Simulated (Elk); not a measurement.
Bi: computed DOS

```
Bi
1.0
     4.65615    0.00000    0.00000
     0.00000    4.65863    0.00000
    -0.05936    0.00000    6.45647
Bi
4
Cartesian
  3.8334 1.1647 1.5247
  3.2042 1.1647 4.7403
  1.3926 3.4940 1.7161
  0.7634 3.4940 4.9318
```

Structure from Materials Project entry mp-567379 (possibly hypothetical), not relaxed further.

Spin–orbit coupling is left out, though it moves levels of the heavy atoms by tenths of an eV or more.

These are results of DFT, PBE, all-electron APW+lo, Dirac cores, scalar-relativistic bands (Elk 11.2.3 with local patches), not measurements.

Numerical set-up: a Γ-centred 6×6×5 k mesh, Fermi–Dirac smearing of 0.0272 eV, R·Kmax = 8 on the mean sphere radius, lmax = 10, no spin polarisation; no run of a second program bears this one out, and levels, gaps and moments can depend on Elk's basis and start.

(1) Which of the resolved shells contributes most within 0.3 eV of the Fermi level?

(2) Tabulate the density of states.

## Answers

(1) Bi p, with 51 % of all states there; Bi s follows with 5 %.

(2) States per eV and cell, averaged over 0.6 eV, from -12.5 to 6.4 eV, with energies (bin centres) from the Fermi level; empty bins are left out. The partial columns, the largest 3 alone, are parts inside the muffin-tin spheres by angular momentum, or the part between the spheres (interstitial), summed over atoms of an element.
```tsv
E (eV)	total	interstitial	Bi p	Bi s
-12.3	1.06	0.28	0.01	0.76
-11.7	1.68	0.41	0.03	1.23
-11.1	2.84	0.63	0.05	2.14
-10.5	2.24	0.45	0.05	1.73
-10.0	2.69	0.48	0.06	2.14
-9.4	1.81	0.28	0.04	1.48
-8.8	0.85	0.11	0.02	0.71
-8.2	0.34	0.04	0.01	0.29
-7.6	0.02	0.00	0.00	0.02
-4.8	0.16	0.08	0.07	0.00
-4.2	1.27	0.66	0.58	0.01
-3.6	2.14	1.08	1.00	0.03
-3.0	3.08	1.48	1.50	0.06
-2.4	3.67	1.68	1.83	0.09
-1.9	3.18	1.40	1.61	0.10
-1.3	3.31	1.40	1.69	0.13
-0.7	2.59	1.06	1.34	0.11
-0.1	1.59	0.64	0.82	0.07
0.5	1.87	0.76	0.94	0.09
1.0	2.47	0.97	1.28	0.11
1.6	2.52	0.99	1.31	0.10
2.2	2.78	1.14	1.40	0.08
2.8	2.84	1.15	1.47	0.06
3.3	3.24	1.28	1.72	0.05
3.9	2.94	1.18	1.53	0.04
4.5	2.15	0.97	0.99	0.02
5.1	1.84	1.03	0.58	0.02
5.7	3.41	2.08	0.84	0.03
6.2	2.10	1.41	0.33	0.01
```

Run time: the Elk run behind this (4 atoms in its input) needed 2.7 min of wall time on one thread of Intel Xeon 6975P-C (Granite Rapids). Command: `OMP_NUM_THREADS=1 elk`. The host was shared with other jobs.
